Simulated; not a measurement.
Carriers in ZnS (F-43m)

```
CELL_PARAMETERS angstrom
0.00000 2.69452 2.69452
2.69452 0.00000 2.69452
2.69452 2.69452 0.00000
ATOMIC_POSITIONS crystal
Zn 0.75000 0.75000 0.75000
S 0.00000 0.00000 0.00000
```

Conventional cell: a = 5.389 Å, b = 5.389 Å, c = 5.389 Å, α = 90.00°, β = 90.00°, γ = 90.00°. Zn (atom 1) is surrounded by 4 S at 2.33 Å. S (atom 2) is surrounded by 4 Zn at 2.33 Å.

Unless marked otherwise, the numbers come from r²SCAN, all-electron LAPW, scalar-relativistic. k mesh 8×8×8, fixed occupations, basis error target 1 meV/atom. The cell was relaxed by PAW under this functional.

Extrema are searched on a 12×12×12 mesh and refined by Newton steps; masses come from band slopes 0.005 Å⁻¹ away, 1/m* = (1/ħ²) d²E/dk², negative for holes (the finite step makes the lightest masses up to about 3 % heavy). k is in units of the reciprocal vectors.

(1) Where are the band edges, and is the gap direct?

(2) What are the electron masses at the edge?

(3) Several bands lie at or near the hole edge, or its surface isn't an ellipsoid. What are the masses by direction?

(4) Along the Cartesian direction 110 the conduction slope is 0.197 eV·Å one step out. What is it four steps out, and what does that say?

(5) What electronic dielectric constant and refractive index follow from the same bands (independent particles)?

(6) What gap does PAW give in the same cell?

(7) Cells strained by ±0.5 % (all lengths, zz alone, equal engineering shears γ in yz, zx, xy; ions relaxed) give deformation potentials. How do the edge levels move, in eV per unit strain against the centre of the top valence set?

## Answers

(1) The valence maximum lies at Gamma (0.000, 0.000, 0.000) and the conduction minimum at Gamma (0.000, 0.000, 0.000), so the generalised Kohn-Sham gap of 2.711 eV is direct.

(2) The principal masses are 0.193, 0.193, 0.193 mₑ. One valley has a density-of-states mass (m₁m₂m₃)^(1/3) = 0.193; the direction-averaged conductivity mass 3/Σ(1/mᵢ) is 0.193 mₑ.

(3) 

```
direction  branch from the edge  its level at the point (eV from the edge)   m*/mₑ
      100                     1                                      0.000  -0.681
      100                     2                                      0.000  -0.681
      100                     3                                      0.000  -0.215
      110                     1                                      0.000   -3.45
      110                     2                                      0.000  -0.681
      110                     3                                      0.000  -0.171
      111                     1                                      0.000   -1.47
      111                     2                                      0.000   -1.47
      111                     3                                      0.000  -0.161
     11-2                     1                                      0.000    -1.6
     11-2                     2                                      0.000   -0.93
     11-2                     3                                      0.000   -0.17
```

(4) 0.7822 eV·Å, 3.971 times the first; a parabola would give 4, so the band is nearly parabolic here.

(5) ε∞ = (5.60, 5.60, 5.60), so n ≈ √ε∞ = 2.37 (mean over directions) well under the gap and the normal reflectivity is ((n − 1)/(n + 1))² = 0.165. With the conductivity mass, a hydrogenic donor screened by ε∞ alone would bind by 13.6 eV × m*/ε∞² = 84 meV; static screening by the ions makes it shallower. Local fields, left out here, lower ε∞ by several per cent.

(6) 2.703 eV, -8 meV from the LAPW value.

(7) 

```json
{"point": "Gamma", "k": "0.00 0.00 0.00", "side": "valence", "bands": "3", "level (eV)": "0.000", "d/dlnV": "0.00", "d/dε_zz": "0.00", "d/dγ": "0.00*", "split/ε_zz": "3.66", "split/γ": "8.22"}
{"point": "Gamma", "k": "0.00 0.00 0.00", "side": "conduction", "bands": "1", "level (eV)": "2.712", "d/dlnV": "-4.60", "d/dε_zz": "-4.60", "d/dγ": "0.00*", "split/ε_zz": "–", "split/γ": "–"}
{"point": "X", "k": "0.50 0.50 0.00", "side": "valence", "bands": "2", "level (eV)": "-2.312", "d/dlnV": "3.80", "d/dε_zz": "7.40", "d/dγ": "0.00*", "split/ε_zz": "0.00", "split/γ": "10.82"}
{"point": "X", "k": "0.50 0.50 0.00", "side": "conduction", "bands": "1", "level (eV)": "3.707", "d/dlnV": "2.25", "d/dε_zz": "5.89", "d/dγ": "0.00*", "split/ε_zz": "–", "split/γ": "–"}
{"point": "X", "k": "0.50 0.00 0.50", "side": "valence", "bands": "2", "level (eV)": "-2.312", "d/dlnV": "3.80", "d/dε_zz": "1.99", "d/dγ": "0.00*", "split/ε_zz": "2.28", "split/γ": "10.82"}
{"point": "X", "k": "0.50 0.00 0.50", "side": "conduction", "bands": "1", "level (eV)": "3.707", "d/dlnV": "2.25", "d/dε_zz": "0.43", "d/dγ": "0.00*", "split/ε_zz": "–", "split/γ": "–"}
{"point": "L", "k": "0.00 0.50 0.00", "side": "valence", "bands": "2", "level (eV)": "-0.900", "d/dlnV": "1.51", "d/dε_zz": "1.51", "d/dγ": "-1.75", "split/ε_zz": "5.67", "split/γ": "6.91"}
{"point": "L", "k": "0.00 0.50 0.00", "side": "conduction", "bands": "1", "level (eV)": "3.832", "d/dlnV": "-1.97", "d/dε_zz": "-1.97", "d/dγ": "-4.10", "split/ε_zz": "–", "split/γ": "–"}
{"point": "L", "k": "0.50 0.50 0.50", "side": "valence", "bands": "2", "level (eV)": "-0.900", "d/dlnV": "1.51", "d/dε_zz": "1.51", "d/dγ": "5.24", "split/ε_zz": "5.67", "split/γ": "0.00"}
{"point": "L", "k": "0.50 0.50 0.50", "side": "conduction", "bands": "1", "level (eV)": "3.832", "d/dlnV": "-1.97", "d/dε_zz": "-1.97", "d/dγ": "12.29", "split/ε_zz": "–", "split/γ": "–"}
```

For the triplet at Γ the single level moves against the pair by 3bε_zz and by 3√3 d (γ/2), so b = -1.22 eV and d = -3.16 eV.

Sets with another level within 0.15 eV are left out, since it mixes in under strain; the reference set stays in any case. Entries marked * vanish by symmetry to first order; what they show is the residue of the finite step. These cells use a basis error target of 0.5 meV/atom.

Limits of these numbers: semilocal gaps are low, and what follows the gap (onsets, screening, light masses) shifts with it; without spin-orbit coupling, bands that meet at the valence top are not the light and heavy holes of experiment; the frozen-core PAW files of the compared runs were fitted under PBE, their cores solved anew for this functional.

Cost: 12 timed runs behind this (inputs of 2 atoms) needed 5.6 s to 1.8 min of wall time each (median 30 s), on one thread of Arm Neoverse V2. For example: r2SCAN band structure, 57 s. Launch command: `dft run input.yaml --threads 1 --pin off --max-ram 3072MiB --backend cpu --events-out ev --progress --plain --runs-dir out`. The hosts were shared with other jobs. The program was a development build.
